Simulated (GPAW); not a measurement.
Wanted: an ASE script for a GPAW 26.7.0 run.

```yaml
Task: band structure
Functional: PBE
Potentials_or_basis: GPAW PAW data sets (gpaw-data 1.2.1)
Cutoff: 600 eV
Basis: pw
k_mesh: 5 × 5 × 5
Occupations: fermi-dirac, width 0.05 eV
Spin: no spin polarisation
Maxiter: 150
Band_path: GXYSGZS1NPY1Z,XP
Band_points: 60
```

Crystal: GeSe2.

```
CELL_PARAMETERS angstrom
-2.96832 2.96832 4.78565
2.96832 -2.96832 4.78565
2.96832 2.96832 -4.78565
ATOMIC_POSITIONS crystal
Se 0.11296 0.12500 0.48796
Se 0.87500 0.36296 0.98796
Se 0.37500 0.88704 0.01204
Se 0.63704 0.62500 0.51204
Ge 0.00000 0.00000 0.00000
Ge 0.75000 0.25000 0.50000
```

The cell comes from a database or a generator and needn't be the stable form of this composition.

One way to write it, as run:

run.py

```python
from ase import Atoms
from ase.dft.bandgap import bandgap
from ase.io import write
from ase.units import GPa
from gpaw import GPAW, PW

atoms = Atoms(['Se', 'Se', 'Se', 'Se', 'Ge', 'Ge'],
              cell=[[-2.9683150457, 2.9683150457, 4.7856540259],
                    [2.9683150457, -2.9683150457, 4.7856540259],
                    [2.9683150457, 2.9683150457, -4.7856540259]],
              scaled_positions=[[0.11295678, 0.125, 0.48795678],
                                [0.875, 0.36295678, 0.98795678],
                                [0.375, 0.88704322, 0.01204322],
                                [0.63704322, 0.625, 0.51204322],
                                [0.0, 0.0, 0.0],
                                [0.75, 0.25, 0.5]],
              pbc=True)

calc = GPAW(mode=PW(600),
            xc='PBE',
            kpts={'size': (5, 5, 5), 'gamma': True},
            occupations={'name': 'fermi-dirac', 'width': 0.05},
            nbands=30,
            convergence={'density': 1e-05, 'energy': 1e-05},
            maxiter=150,
            txt='gpaw.txt')
atoms.calc = calc
energy = atoms.get_potential_energy()
forces = atoms.get_forces()
stress = atoms.get_stress()
calc.write('gs.gpw')
write('result.traj', atoms)
print(f'Energy: {energy:.6f} eV')
print('Forces (eV/A):')
print(forces.round(4))
print('Stress (GPa):', (stress / GPa).round(3))
print('Fermi level:', round(calc.get_fermi_level(), 4), 'eV')
print(f'Gap: {bandgap(calc)[0]:.4f} eV, direct: {bandgap(calc, direct=True)[0]:.4f} eV')

path = atoms.cell.bandpath('GXYSGZS1NPY1Z,XP', npoints=60, eps=1e-4)
bs_calc = calc.fixed_density(kpts=path, symmetry='off', nbands=56,
                             convergence={'bands': 'CBM+6.0', 'eigenstates': 1e-6}, txt='bands.txt')
bs = bs_calc.band_structure()
bs.write('bs.json')
print(f'Gap on the path: {bandgap(bs_calc)[0]:.4f} eV')
```

Potentials or basis: GPAW PAW data sets (gpaw-data 1.2.1), pw.

Command:

```sh
$ OMP_NUM_THREADS=1 python run.py
```

Results of the run:

```yaml
Pressure: 2.2 GPa
Largest_force: 0.320 eV/Å
Band_gap_on_the_k_mesh: 1.72 eV, indirect (least direct gap 1.82 eV)
Band_gap_along_the_path: 1.67 eV, indirect (least direct gap 1.82 eV)
```

Wall time 4.7 min on 1 thread of Intel(R) Xeon(R) Processor @ 2.70GHz, with other jobs on the host, peak memory 0.72 GiB.
